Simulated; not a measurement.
# La2Cu2SeSO2: the cost of one run

Method: DFT PBE+U (U_eff = 4 eV on Cu 3d), scalar-relativistic, plane waves, PAW.

2 further runs of the same task are left out: 2 set aside as unsound or not needed.

## Step 1: The starting structure

It takes space group P4mm (No. 99, tetragonal). Conventional cell: a = 4.049 Å, b = 4.049 Å, c = 8.742 Å, α = 90.00°, β = 90.00°, γ = 90.00°. Cu (site symmetry 2mm) has 2 S at 2.43 Å and 2 Se at 2.55 Å as nearest neighbours. La (site symmetry 4mm) has 4 O at 2.38 Å as nearest neighbours. O (site symmetry 2mm) is surrounded by 4 La at 2.38 Å. S (site symmetry 4mm) is surrounded by 4 Cu at 2.43 Å. Se (site symmetry 4mm) has 4 Cu at 2.55 Å as nearest neighbours.

As a file:

```cif
data_structure
_symmetry_space_group_name_H-M 'P 1'
_symmetry_Int_Tables_number 1
_cell_length_a 4.0494
_cell_length_b 4.0494
_cell_length_c 8.7422
_cell_angle_alpha 90.000
_cell_angle_beta 90.000
_cell_angle_gamma 90.000
_cell_volume 143.35
loop_
_atom_site_label
_atom_site_type_symbol
_atom_site_fract_x
_atom_site_fract_y
_atom_site_fract_z
_atom_site_occupancy
Cu1 Cu 0.00000 0.50000 0.49163 1
Cu2 Cu 0.50000 0.00000 0.49163 1
La1 La 0.50000 0.50000 0.85885 1
La2 La 0.00000 0.00000 0.14590 1
O1 O 0.00000 0.50000 0.00259 1
O2 O 0.50000 0.00000 0.00259 1
S1 S 0.50000 0.50000 0.33867 1
Se1 Se 0.00000 0.00000 0.66815 1
```

## Step 2: The first run (PBE+U, 4×4×2 mesh)

input.yaml

```yaml
crystal:
  lattice:
    - [4.04942325, 0.0, 0.0]
    - [0.0, 4.04942325, 0.0]
    - [0.0, 0.0, 8.74222096]
  atoms:
    - { symbol: Cu, position: [0.0, 0.5, 0.491626] }
    - { symbol: Cu, position: [0.5, 0.0, 0.491626] }
    - { symbol: La, position: [0.5, 0.5, 0.858847] }
    - { symbol: La, position: [0.0, 0.0, 0.145897] }
    - { symbol: O, position: [0.0, 0.5, 0.002592] }
    - { symbol: O, position: [0.5, 0.0, 0.002592] }
    - { symbol: S, position: [0.5, 0.5, 0.338667] }
    - { symbol: Se, position: [0.0, 0.0, 0.668151] }
basis:
  ecutwfc: 420
kpoints:
  mp_grid: { grid: [4, 4, 2] }
hamiltonian:
  xc: pbe
  hubbard: { sites: [{ species: Cu, l: d, u_eff: 4.0 }] }
scf:
  occupations: { method: gaussian, width: 0.1 }
output:
  forces: true
  stress: true
  eigenvalues: true
```

Command:

```bash
$ dft run input.yaml --threads 8 --pin off --max-ram 14336MiB --backend cpu --events-out ev --progress --plain --runs-dir out
```

Q: Estimate wall time and peak memory on 8 threads of Intel Xeon at 2.50GHz (Skylake/Cascade Lake), shared host.

About 7.7 s, with a peak of 0.86 GiB.
